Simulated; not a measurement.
**Where the states of YbPd3 lie**

```cif
data_structure
_symmetry_space_group_name_H-M 'Pm-3m'
_symmetry_Int_Tables_number 221
_cell_length_a 4.0460
_cell_length_b 4.0460
_cell_length_c 4.0460
_cell_angle_alpha 90.000
_cell_angle_beta 90.000
_cell_angle_gamma 90.000
_cell_volume 66.23
loop_
_atom_site_label
_atom_site_type_symbol
_atom_site_symmetry_multiplicity
_atom_site_Wyckoff_symbol
_atom_site_fract_x
_atom_site_fract_y
_atom_site_fract_z
_atom_site_occupancy
Yb1 Yb 1 a 0.00000 0.00000 0.00000 1
Pd1 Pd 3 c 0.00000 0.50000 0.50000 1
```

The runs use the primitive cell with vectors (4.046, 0.000, 0.000), (0.000, 4.046, 0.000), (0.000, 0.000, 4.046) Å, to which the k mesh refers.

The geometry is COD entry 1522938, unchecked; take it as a test cell.

Spin polarisation is left out, and whether a magnetic state lies lower isn't shown here. Semilocal functionals without U also describe localised f shells poorly.

No spin–orbit coupling, which matters for the heavy atoms here.

Computed with an electronic-structure code, DFT, PBE, all-electron LAPW, scalar-relativistic.

Settings: a Γ-centred 8×8×8 k mesh, Fermi–Dirac smearing of 0.08 eV, basis error target 0.5 meV/atom, no spin polarisation.

States per eV and cell, averaged over 0.6 eV, from -6.4 to 5.4 eV, with energies (bin centres) from the Fermi level; empty bins are left out. The partial columns, the largest 3 alone, are projections on Löwdin-orthogonalised atomic shells (those that the program's projection atoms carry: the occupied ones and, for some elements, an empty d or f shell; other empty shells have no column), summed over atoms of an element. Weights on diffuse s and p shells depend on that basis and aren't pure angular character.

| E (eV) | total | Pd 4d | Yb 4f | Yb 5d |
| --- | --- | --- | --- | --- |
| -6.2 | 0.11 | 0.00 | 0.00 | 0.01 |
| -5.6 | 0.30 | 0.01 | 0.00 | 0.05 |
| -5.0 | 0.53 | 0.07 | 0.00 | 0.13 |
| -4.4 | 3.26 | 2.15 | 0.01 | 0.60 |
| -3.8 | 10.11 | 8.49 | 0.06 | 1.04 |
| -3.2 | 7.02 | 6.39 | 0.07 | 0.42 |
| -2.6 | 6.51 | 5.94 | 0.06 | 0.30 |
| -2.0 | 10.52 | 9.50 | 0.26 | 0.51 |
| -1.4 | 9.15 | 7.57 | 0.63 | 0.71 |
| -0.8 | 4.57 | 2.91 | 1.16 | 0.28 |
| -0.2 | 25.79 | 4.16 | 20.81 | 0.47 |
| 0.4 | 1.24 | 0.26 | 0.21 | 0.40 |
| 1.0 | 0.58 | 0.07 | 0.03 | 0.23 |
| 1.6 | 0.18 | 0.02 | 0.00 | 0.07 |
| 2.2 | 1.36 | 0.20 | 0.00 | 0.34 |
| 2.8 | 3.04 | 0.46 | 0.00 | 1.26 |
| 3.4 | 3.29 | 0.52 | 0.00 | 2.10 |
| 4.0 | 3.05 | 0.42 | 0.00 | 2.28 |
| 4.6 | 1.17 | 0.14 | 0.00 | 0.92 |
| 5.2 | 0.95 | 0.09 | 0.00 | 0.66 |

Q: Which of the resolved shells contributes most within 0.3 eV of the Fermi level?

A: Yb 4f, with 65 % of all states there; Pd 4d follows with 27 %.

Q: Where is the centre of the filled Pd 4d states between -14 eV and the top of the filled states?

A: -2.38 eV from the Fermi level.

Cost: the run behind this (4 atoms in its input) took 2.6 min (wall time) on one thread (processor not recorded). The program was a development build.
